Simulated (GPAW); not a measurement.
# Cu (Fm-3m) in GPAW: further runs, part 2 of 3

GPAW 26.7.0.

**3. Band structure, BLYP**

Contents of run.py:

```python
from ase.dft.bandgap import bandgap
from ase.io import read, write
from ase.units import GPa
from gpaw import GPAW, PW, setup_paths

setup_paths.insert(0, '.')

atoms = read('Cu.xyz')

calc = GPAW(mode=PW(600),
            xc='BLYP',
            kpts={'size': (13, 13, 13), 'gamma': True},
            occupations={'name': 'fermi-dirac', 'width': 0.05},
            nbands=14,
            convergence={'density': 1e-05, 'energy': 1e-05},
            eigensolver='davidson',
            maxiter=150,
            txt='gpaw.txt')
atoms.calc = calc
energy = atoms.get_potential_energy()
forces = atoms.get_forces()
stress = atoms.get_stress()
calc.write('gs.gpw')
write('result.traj', atoms)
print(f'Energy: {energy:.6f} eV')
print('Forces (eV/A):')
print(forces.round(4))
print('Stress (GPa):', (stress / GPa).round(3))
print('Fermi level:', round(calc.get_fermi_level(), 4), 'eV')
print(f'Gap: {bandgap(calc)[0]:.4f} eV, direct: {bandgap(calc, direct=True)[0]:.4f} eV')

path = atoms.cell.bandpath('GXWKGLUWLK,UX', npoints=60, eps=1e-4)
bs_calc = calc.fixed_density(kpts=path, symmetry='off', nbands=21,
                             convergence={'bands': 'CBM+6.0', 'eigenstates': 1e-6}, txt='bands.txt')
bs = bs_calc.band_structure()
bs.write('bs.json')
print(f'Gap on the path: {bandgap(bs_calc)[0]:.4f} eV')
```

Contents of Cu.xyz:

```xyz
1
Lattice="0.0000000000 1.8075000000 1.8075000000 1.8075000000 0.0000000000 1.8075000000 1.8075000000 1.8075000000 0.0000000000" Properties=species:S:1:pos:R:3 pbc="T T T"
Cu     0.0000000000      0.0000000000      0.0000000000
```

Potentials or basis: PAW data sets generated in the run's folder for this functional, pw.

Started as:

```sh
$ gpaw-setup -f BLYP Cu
$ OMP_NUM_THREADS=1 python run.py
```

gpaw.txt:

```text
__  _  _
 | _ |_)|_||  |
 |__||  | ||/\| - 26.7.0

Input parameters:
  mode=PW(ecut=600.0),
  convergence={'density': 1e-05, 'energy': 1e-05},
  eigensolver=Davidson(niter=2),
  kpts=MonkhorstPack(size=(13, 13, 13), gamma=True),
  maxiter=150,
  nbands=14,
  occupations=Occupations(name='fermi-dirac', width=0.05),
  xc=XC(name='BLYP')

Diagonalizing LCAO Hamiltonian
Converting LCAO to pw mode

       Cu

Atoms  # Å, Bohr magnetons
|   | symbol |        x |        y |        z |    initial magnetic moments |
|---|--------|----------|----------|----------|-----------------------------|
| 0 |     Cu | 0.000000 | 0.000000 | 0.000000 | ( 0.0000,  0.0000,  0.0000) |

Unit cell  # Å
| periodic |        x |        y |        z |  lengths |    angles |
|----------|----------|----------|----------|----------|-----------|
|      yes | 0.000000 | 1.807500 | 1.807500 | 2.556191 | 60.000000 |
|      yes | 1.807500 | 0.000000 | 1.807500 | 2.556191 | 60.000000 |
|      yes | 1.807500 | 1.807500 | 0.000000 | 2.556191 | 60.000000 |

Number of symmetries: 48
Symmetry operations  # r_c * U_cc + t_c -> r_c
|    | kind |            matrix            |
|----|------|------------------------------|
|  0 |  σ   |  1, 0, 0,  1, 0,-1,  1,-1, 0 |
|  1 |  C2  |  1, 0, 0,  1,-1, 0,  1, 0,-1 |
|  2 |  E   |  1, 0, 0,  0, 1, 0,  0, 0, 1 |
|  3 |  σ   |  1, 0, 0,  0, 0, 1,  0, 1, 0 |
|  4 |  C4  |  1, 0,-1,  1, 0, 0,  1,-1, 0 |
|  5 |  S6  |  1, 0,-1,  1,-1, 0,  1, 0, 0 |
|  6 |  σ   |  1, 0,-1,  0, 1,-1,  0, 0,-1 |
|  7 |  C3  |  1, 0,-1,  0, 0,-1,  0, 1,-1 |
|  8 |  S6  |  1,-1, 0,  1, 0, 0,  1, 0,-1 |
|  9 |  C4  |  1,-1, 0,  1, 0,-1,  1, 0, 0 |
| 10 |  C3  |  1,-1, 0,  0,-1, 1,  0,-1, 0 |
| 11 |  σ   |  1,-1, 0,  0,-1, 0,  0,-1, 1 |
| 12 |  σ   |  0, 1, 0,  1, 0, 0,  0, 0, 1 |
| 13 |  C4  |  0, 1, 0,  0, 1,-1, -1, 1, 0 |
| 14 |  C3  |  0, 1, 0,  0, 0, 1,  1, 0, 0 |
| 15 |  S6  |  0, 1, 0, -1, 1, 0,  0, 1,-1 |
| 16 |  C2  |  0, 1,-1,  1, 0,-1,  0, 0,-1 |
| 17 |  σ   |  0, 1,-1,  0, 1, 0, -1, 1, 0 |
| 18 |  S4  |  0, 1,-1,  0, 0,-1,  1, 0,-1 |
| 19 |  C4  |  0, 1,-1, -1, 1, 0,  0, 1, 0 |
| 20 |  C3  |  0, 0, 1,  1, 0, 0,  0, 1, 0 |
| 21 |  σ   |  0, 0, 1,  0, 1, 0,  1, 0, 0 |
| 22 |  S6  |  0, 0, 1,  0,-1, 1, -1, 0, 1 |
| 23 |  C4  |  0, 0, 1, -1, 0, 1,  0,-1, 1 |
| 24 |  S4  |  0, 0,-1,  1, 0,-1,  0, 1,-1 |
| 25 |  C3  |  0, 0,-1,  0, 1,-1,  1, 0,-1 |
| 26 |  C2  |  0, 0,-1,  0,-1, 0, -1, 0, 0 |
| 27 |  S6  |  0, 0,-1, -1, 0, 0,  0,-1, 0 |
| 28 |  S4  |  0,-1, 1,  1,-1, 0,  0,-1, 0 |
| 29 |  C4  |  0,-1, 1,  0, 0, 1, -1, 0, 1 |
| 30 |  C2  |  0,-1, 1,  0,-1, 0,  1,-1, 0 |
| 31 |  σ   |  0,-1, 1, -1, 0, 1,  0, 0, 1 |
| 32 |  C3  |  0,-1, 0,  1,-1, 0,  0,-1, 1 |
| 33 |  S6  |  0,-1, 0,  0, 0,-1, -1, 0, 0 |
| 34 |  S4  |  0,-1, 0,  0,-1, 1,  1,-1, 0 |
| 35 |  C2  |  0,-1, 0, -1, 0, 0,  0, 0,-1 |
| 36 |  C2  | -1, 1, 0,  0, 1, 0,  0, 1,-1 |
| 37 |  S6  | -1, 1, 0,  0, 1,-1,  0, 1, 0 |
| 38 |  S4  | -1, 1, 0, -1, 0, 1, -1, 0, 0 |
| 39 |  C3  | -1, 1, 0, -1, 0, 0, -1, 0, 1 |
| 40 |  S6  | -1, 0, 1,  0, 0, 1,  0,-1, 1 |
| 41 |  C2  | -1, 0, 1,  0,-1, 1,  0, 0, 1 |
| 42 |  C3  | -1, 0, 1, -1, 1, 0, -1, 0, 0 |
| 43 |  S4  | -1, 0, 1, -1, 0, 0, -1, 1, 0 |
| 44 |  C2  | -1, 0, 0,  0, 0,-1,  0,-1, 0 |
| 45 |  i   | -1, 0, 0,  0,-1, 0,  0, 0,-1 |
| 46 |  σ   | -1, 0, 0, -1, 1, 0, -1, 0, 1 |
| 47 |  C2  | -1, 0, 0, -1, 0, 1, -1, 1, 0 |

BZ-sampling:
  Number of BZ points: 2197
  Number of IBZ points: 84

  Monkhorst-Pack size: [13, 13, 13]
  Monkhorst-Pack shift: [0, 0, 0]

K-points  # in reciprocal-cell coordinates
|     |                                coordinates |     weight |
|-----|--------------------------------------------|------------|
|   0 | (  0.00000000,   0.00000000,   0.00000000) | 0.00045517 |
|   1 | (  0.07692308,   0.07692308,   0.00000000) | 0.00273100 |
|   2 | (  0.07692308,   0.07692308,   0.07692308) | 0.00364133 |
|   3 | (  0.15384615,   0.07692308,   0.07692308) | 0.00546199 |
|   4 | (  0.15384615,   0.15384615,   0.00000000) | 0.00273100 |
|   5 | (  0.15384615,   0.15384615,   0.07692308) | 0.01092399 |
|   6 | (  0.15384615,   0.15384615,   0.15384615) | 0.00364133 |
|   7 | (  0.23076923,   0.15384615,   0.07692308) | 0.01092399 |
|   8 | (  0.23076923,   0.15384615,   0.15384615) | 0.01092399 |
|   9 | (  0.23076923,   0.23076923,   0.00000000) | 0.00273100 |
| ... |                                            |            |
|  83 | (  0.46153846,   0.46153846,   0.46153846) | 0.00364133 |

Plane wave coefficients: 411
Cutoff: 600.0 eV

Spin-components: 1 (collinear spins)
Bands:           14
Projectors:      6
Spin-degeneracy: 2
Datatype:        complex128

Parallelization:
  kpt:    1
  domain: 1
  band:   1

Density:
  Valence electrons: 11.0
  Components: 1
  Grid points: [15 15 15]
  Charge: 0.0  # |e|

Potential:
  Grid points: [15 15 15]

species:
  Cu:
    name:    Copper
    Z:       29.0
    valence: 11
    core:    18
    charge:  0.0  # [|e|]
    compensation charges:
      type: gauss
      rc: 0.33  # [Å]
      lmax: 2
    cutoffs:
      filter: 2.06  # [Å]
      core: 2.43  # [Å]
    projectors
    | kind |    occ | energy [eV] | rcut [Å] |
    |------|--------|-------------|----------|
    |   4s |  1.000 |      -4.650 |    1.164 |
    |   4p |  0.000 |      -0.723 |    1.164 |
    |   3d | 10.000 |      -5.009 |    1.058 |
    |    s |        |      22.562 |    1.164 |
    |    p |        |      26.488 |    1.164 |
    |    d |        |      22.203 |    1.058 |

    Using partial waves for Cu as LCAO basis

Reference energy: -45031.247701  # eV

eigensolver:
  Davidson
  Converge bands: occupied
  niter=2

density mixing:
  MSR1-Mixer
  Pratt-step length: 0.05
  Maximum mixing coefficient: 0.75
  Old densities: 10
  SVD Regularization: 0.005
  Good broyden scale: 1.0
  Trust region scale: 1.0
  Backstep threshold: 4.0
  History deletion threshold: 6.0
  Fourier metric: weight=20.0, sigma=0.015

occupation numbers:
  Fermi-Dirac:
    width: 0.0500  # eV

poisson solver:
  ecut: 4800.0  # eV

xc functional:
  name: BLYP with 2 nearest neighbor stencil

convergence criteria:
- Maximum integral of absolute [dens]ity change: 1e-05 electrons / valence electron
- Maximum [total energy] change in last 3 cyles: 1e-05 eV / valence electron
- Maximum integral of absolute [eigenst]ate change: 4e-08 eV^2 / valence electron
maximum number of iterations: 150

SCF iterations
|iter     | |      energy | eigst |  dens |
|---------|-|-------------|-------|-------|
|iter:   1| |   -3.651165 | -0.41 |       |
|iter:   2| |   -3.367485 | -2.48 | -0.95 |
|iter:   3| |   -2.917316 | -1.69 | -1.05 |
|iter:   4| |   -2.905431 | -4.29 | -1.90 |
|iter:   5| |   -2.896623 | -3.80 | -2.00 |
|iter:   6| |   -2.896602 | -4.90 | -3.28 |
|iter:   7| |   -2.896606c| -5.69 | -3.66 |
|iter:   8| |   -2.896605c| -6.90 | -3.84 |
|iter:   9| |   -2.896605c| -8.01c| -5.25c|

Converged in 9 steps
Energy contributions relative to reference atoms: (reference = -45031.247701)

Energy contributions:
  Kinetic:          -5.003546
  Coulomb:           3.194724
  Zero:             -0.021365
  External:          0.000000
  Xc:               -1.065129
  Entropy:          -0.002579
  Spinorbit:         0.000000
  ----------------------------
  Free energy:      -2.897895
  Extrapolated:     -2.896605

dipole moment: (-7.883916, -7.883916, -7.883916)  # |e|*Ang

Fermi level: 8.727
Eigenvalues  # (at kpt = [0.000, 0.000, 0.000])
| band index |      eig [eV] | occ [0-2] |
|------------|---------------|-----------|
|          0 |        -0.770 |     2.000 |
|          1 |         5.417 |     2.000 |
|          2 |         5.417 |     2.000 |
|          3 |         5.417 |     2.000 |
|          4 |         6.235 |     2.000 |
|          5 |         6.235 |     2.000 |
|          6 |        32.066 |     0.000 |
|          7 |        33.944 |     0.000 |
|          8 |        33.944 |     0.000 |
|          9 |        33.944 |     0.000 |
|         10 |        36.296 |     0.000 |
|         11 |        36.296 |     0.000 |
|         12 |        36.296 |     0.000 |
|         13 |        40.671 |     0.000 |

No gap
No difference between direct/indirect transitions

Forces  # eV/Ang
|       x |        y |       z |
|---------|----------|---------|
| 0.00000 | -0.00000 | 0.00000 |  # Cu   0

Stress tensor  # eV/Ang^3
|         x |         y |         z |
|-----------|-----------|-----------|
| -0.062907 | -0.000000 |  0.000000 |
| -0.000000 | -0.062907 |  0.000000 |
|  0.000000 |  0.000000 | -0.062907 |

# Writing to gs.gpw (mode='')
```

What came out:

```yaml
Free_energy: -2.8979 eV
Pressure: 10.1 GPa
Band_gap_along_the_path: none (metal or under the smearing width)
```

Levels at the corners of the path, in eV from the Fermi level:
```tsv
point	band 3	band 4	band 5	band 6	band 7
Γ	-3.31	-3.31	-2.49	-2.49	23.34
X	-1.93	-1.76	-1.76	1.39	6.92
W	-3.79	-2.53	-1.76	6.07	6.07
K	-3.01	-2.35	-1.96	4.20	5.60
Γ	-3.31	-3.31	-2.49	-2.49	23.34
L	-3.34	-1.91	-1.91	-1.04	3.49
U	-3.01	-2.35	-1.96	4.20	5.60
W	-3.79	-2.53	-1.76	6.07	6.07
L	-3.34	-1.91	-1.91	-1.04	3.49
K	-3.01	-2.35	-1.96	4.20	5.60
U	-3.01	-2.35	-1.96	4.20	5.60
X	-1.93	-1.76	-1.76	1.39	6.92
```

Caveat: with these Cu and Au data sets, volumes or pressures lay over 1.5 % or 2 GPa off other programs in two to four cells of ten.

**4. Band structure, r2SCAN**

run.py, as its differences from that of step 3:

```diff
@@ -1,12 +1,16 @@
+from ase import Atoms
 from ase.dft.bandgap import bandgap
-from ase.io import read, write
+from ase.io import write
 from ase.units import GPa
-from gpaw import GPAW, PW, setup_paths
+from gpaw import GPAW, PW
 
-setup_paths.insert(0, '.')
-
-atoms = read('Cu.xyz')
+atoms = Atoms(['Cu'],
+              cell=[[0.0, 1.8075, 1.8075],
+                    [1.8075, 0.0, 1.8075],
+                    [1.8075, 1.8075, 0.0]],
+              scaled_positions=[[0.0, 0.0, 0.0]],
+              pbc=True)
 
 calc = GPAW(mode=PW(600),
-            xc='BLYP',
+            xc='MGGA_X_R2SCAN+MGGA_C_R2SCAN',
             kpts={'size': (13, 13, 13), 'gamma': True},
@@ -15,3 +19,2 @@
             convergence={'density': 1e-05, 'energy': 1e-05},
-            eigensolver='davidson',
             maxiter=150,
@@ -31,3 +34,3 @@
 
-path = atoms.cell.bandpath('GXWKGLUWLK,UX', npoints=60, eps=1e-4)
+path = atoms.cell.bandpath('GXWKGLUWLK,UX', npoints=80, eps=1e-4)
 bs_calc = calc.fixed_density(kpts=path, symmetry='off', nbands=21,
```

Potentials or basis: GPAW PAW data sets (gpaw-data 1.2.1), pw.

Started as:

```sh
$ OMP_NUM_THREADS=1 python run.py
```

It converged, with:

```yaml
Free_energy: -9.7742 eV
Pressure: -3.3 GPa
Band_gap_along_the_path: none (metal or under the smearing width)
```

Levels at the corners of the path, in eV from the Fermi level:
```
point  band 2  band 3  band 4  band 5  band 6  band 7
    Γ   -3.32   -3.32   -3.32   -2.51   -2.51   23.65
    X   -4.76   -1.95   -1.76   -1.76    1.38    7.27
    W   -3.86   -3.86   -2.55   -1.76    6.30    6.30
    K   -4.41   -3.07   -2.37   -1.96    4.33    5.82
    Γ   -3.32   -3.32   -3.32   -2.51   -2.51   23.65
    L   -3.37   -3.37   -1.91   -1.91   -1.26    3.81
    U   -4.41   -3.07   -2.37   -1.96    4.33    5.82
    W   -3.86   -3.86   -2.55   -1.76    6.30    6.30
    L   -3.37   -3.37   -1.91   -1.91   -1.26    3.81
    K   -4.41   -3.07   -2.37   -1.96    4.33    5.82
    U   -4.41   -3.07   -2.37   -1.96    4.33    5.82
    X   -4.76   -1.95   -1.76   -1.76    1.38    7.27
```

Caveat: with these Cu and Au data sets, volumes or pressures lay over 1.5 % or 2 GPa off other programs in two to four cells of ten; the PAW data sets were made with another functional, which shifts forces and pressure a little.

**5. Equation of state, optB88-vdW**

Contents of run.py:

```python
import spglib
from ase import Atoms
from ase.eos import EquationOfState
from ase.io import Trajectory, read
from ase.units import GPa
from gpaw import GPAW, PW

atoms = read('Cu.cif')
cell, positions, numbers = spglib.find_primitive(
    (atoms.cell[:], atoms.get_scaled_positions(), atoms.numbers), symprec=1e-4)
atoms = Atoms(numbers, cell=cell, scaled_positions=positions, pbc=True)

traj = Trajectory('eos.traj', 'w')
volumes, energies = [], []
for x in [0.94, 0.96, 0.98, 1.0, 1.02, 1.04, 1.06]:
    a = atoms.copy()
    a.set_cell(atoms.cell * x**(1 / 3), scale_atoms=True)
    calc = GPAW(mode=PW(600),
                xc={'name': 'optB88-vdW', 'backend': 'libvdwxc'},
                kpts={'size': (13, 13, 13), 'gamma': True},
                occupations={'name': 'fermi-dirac', 'width': 0.05},
                nbands=14,
                convergence={'density': 1e-05, 'energy': 1e-05},
                maxiter=150,
                legacy_gpaw=True,
                txt=f'eos-{x:.2f}.txt')
    a.calc = calc
    energies.append(a.get_potential_energy(force_consistent=True))
    volumes.append(a.get_volume())
    calc.write(f'eos-{x:.2f}.gpw')
    traj.write(a)
    print(f'{x:.2f} {volumes[-1]:10.4f} A^3 {energies[-1]:14.6f} eV', flush=True)

v0, e0, B = EquationOfState(volumes, energies, eos='birchmurnaghan').fit()
print(f'V0 = {v0:.4f} A^3, E0 = {e0:.6f} eV, B0 = {B / GPa:.2f} GPa')
```

Contents of Cu.cif:

```cif
data_Cu
_cell_length_a 3.61500000
_cell_length_b 3.61500000
_cell_length_c 3.61500000
_cell_angle_alpha 90.00000000
_cell_angle_beta 90.00000000
_cell_angle_gamma 90.00000000
_space_group_name_H-M_alt 'Fm-3m'
_space_group_name_Hall '-F 4 2 3'
_space_group_IT_number 225
loop_
_space_group_symop_operation_xyz
'x,y,z'
'-x,-y,-z'
'-y,x,z'
'y,-x,-z'
'-x,-y,z'
'x,y,-z'
'y,-x,z'
'-y,x,-z'
'x,-y,-z'
'-x,y,z'
'-y,-x,-z'
'y,x,z'
'-x,y,-z'
'x,-y,z'
'y,x,-z'
'-y,-x,z'
'z,x,y'
'-z,-x,-y'
'z,-y,x'
'-z,y,-x'
'z,-x,-y'
'-z,x,y'
'z,y,-x'
'-z,-y,x'
'-z,x,-y'
'z,-x,y'
'-z,-y,-x'
'z,y,x'
'-z,-x,y'
'z,x,-y'
'-z,y,x'
'z,-y,-x'
'y,z,x'
'-y,-z,-x'
'x,z,-y'
'-x,-z,y'
'-y,z,-x'
'y,-z,x'
'-x,z,y'
'x,-z,-y'
'-y,-z,x'
'y,z,-x'
'-x,-z,-y'
'x,z,y'
'y,-z,-x'
'-y,z,x'
'x,-z,y'
'-x,z,-y'
'x,y+1/2,z+1/2'
'-x,-y+1/2,-z+1/2'
'-y,x+1/2,z+1/2'
[... 62 lines left out ...]
'-z+1/2,-x,-y+1/2'
'z+1/2,-y,x+1/2'
'-z+1/2,y,-x+1/2'
'z+1/2,-x,-y+1/2'
'-z+1/2,x,y+1/2'
'z+1/2,y,-x+1/2'
'-z+1/2,-y,x+1/2'
'-z+1/2,x,-y+1/2'
'z+1/2,-x,y+1/2'
'-z+1/2,-y,-x+1/2'
'z+1/2,y,x+1/2'
'-z+1/2,-x,y+1/2'
'z+1/2,x,-y+1/2'
'-z+1/2,y,x+1/2'
'z+1/2,-y,-x+1/2'
'y+1/2,z,x+1/2'
'-y+1/2,-z,-x+1/2'
'x+1/2,z,-y+1/2'
'-x+1/2,-z,y+1/2'
'-y+1/2,z,-x+1/2'
'y+1/2,-z,x+1/2'
'-x+1/2,z,y+1/2'
'x+1/2,-z,-y+1/2'
'-y+1/2,-z,x+1/2'
'y+1/2,z,-x+1/2'
'-x+1/2,-z,-y+1/2'
'x+1/2,z,y+1/2'
'y+1/2,-z,-x+1/2'
'-y+1/2,z,x+1/2'
'x+1/2,-z,y+1/2'
'-x+1/2,z,-y+1/2'
'x+1/2,y+1/2,z'
'-x+1/2,-y+1/2,-z'
'-y+1/2,x+1/2,z'
'y+1/2,-x+1/2,-z'
'-x+1/2,-y+1/2,z'
'x+1/2,y+1/2,-z'
'y+1/2,-x+1/2,z'
'-y+1/2,x+1/2,-z'
'x+1/2,-y+1/2,-z'
'-x+1/2,y+1/2,z'
'-y+1/2,-x+1/2,-z'
'y+1/2,x+1/2,z'
'-x+1/2,y+1/2,-z'
'x+1/2,-y+1/2,z'
'y+1/2,x+1/2,-z'
'-y+1/2,-x+1/2,z'
'z+1/2,x+1/2,y'
'-z+1/2,-x+1/2,-y'
'z+1/2,-y+1/2,x'
'-z+1/2,y+1/2,-x'
'z+1/2,-x+1/2,-y'
'-z+1/2,x+1/2,y'
'z+1/2,y+1/2,-x'
'-z+1/2,-y+1/2,x'
'-z+1/2,x+1/2,-y'
'z+1/2,-x+1/2,y'
'-z+1/2,-y+1/2,-x'
'z+1/2,y+1/2,x'
'-z+1/2,-x+1/2,y'
'z+1/2,x+1/2,-y'
'-z+1/2,y+1/2,x'
'z+1/2,-y+1/2,-x'
'y+1/2,z+1/2,x'
'-y+1/2,-z+1/2,-x'
'x+1/2,z+1/2,-y'
'-x+1/2,-z+1/2,y'
'-y+1/2,z+1/2,-x'
'y+1/2,-z+1/2,x'
'-x+1/2,z+1/2,y'
'x+1/2,-z+1/2,-y'
'-y+1/2,-z+1/2,x'
'y+1/2,z+1/2,-x'
'-x+1/2,-z+1/2,-y'
'x+1/2,z+1/2,y'
'y+1/2,-z+1/2,-x'
'-y+1/2,z+1/2,x'
'x+1/2,-z+1/2,y'
'-x+1/2,z+1/2,-y'
loop_
_atom_site_label
_atom_site_type_symbol
_atom_site_symmetry_multiplicity
_atom_site_Wyckoff_symbol
_atom_site_fract_x
_atom_site_fract_y
_atom_site_fract_z
_atom_site_occupancy
Cu1 Cu 4 a 0.0000000000 0.0000000000 0.0000000000 1
```

Started as:

```sh
$ OMP_NUM_THREADS=1 python run.py
```

It converged, with:

- Equilibrium volume: 12.42 Å³/atom
- Bulk modulus: 128 GPa
- Pressure derivative of the bulk modulus: 5.2

Energy against volume, from the lowest point:
| volume (Å³/atom) | energy (meV/atom) |
| --- | --- |
| 11.102 | 70.52 |
| 11.338 | 45.46 |
| 11.574 | 26.56 |
| 11.810 | 13.14 |
| 12.047 | 4.59 |
| 12.283 | 0.39 |
| 12.519 | 0.00 |

Caveat: with these Cu and Au data sets, volumes or pressures lay over 1.5 % or 2 GPa off other programs in two to four cells of ten; the PAW data sets were made with another functional, which shifts forces and pressure a little.

(Part 2 of 3 ends here.)
